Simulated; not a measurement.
NiO2:

```
CELL_PARAMETERS angstrom
2.79878 0.00000 0.00000
-1.39939 2.42382 0.00000
0.00000 0.00000 4.61827
ATOMIC_POSITIONS crystal
Ni 0.00000 0.00000 0.50000
O 0.33333 0.66667 0.29396
O 0.66667 0.33333 0.70604
```

The cell comes from a database or a generator and needn't be the stable form of this composition.

Program: an electronic-structure code. Alike in all runs: task band structure; potentials or basis built-in PAW; spin collinear, ferromagnetic start; cell as given; k mesh 6 × 6 × 3; cutoff (eV) 420; smearing fermi-dirac 0.05 eV; the mesh is coarse, so values aren't converged.

Problem. Order these runs on this cell by their band gap on the k mesh, lowest first.
A. level HSEsol
B. level HSE03
C. level PBEsol0

Solution. B (2.48 eV), A (2.67 eV), C (3.41 eV).

Caveats: all runs use coarse meshes; the magnetic or orbital state may not be the lowest; the starting moments weren't kept; forces of over 1 eV/Å show positions far from the minimum, so gaps and moduli don't describe the material at rest (some runs).

A k mesh can miss the band edges.

Cost: 3 timed runs behind this (inputs of 3 atoms) needed 38 s to 3.1 min of wall time each, on 2 threads of AMD EPYC 7R13 (Zen 3) or Arm Neoverse V1, plus one NVIDIA H100 GPU for 2 of the runs. The hosts were shared with other jobs. The program was a development build.
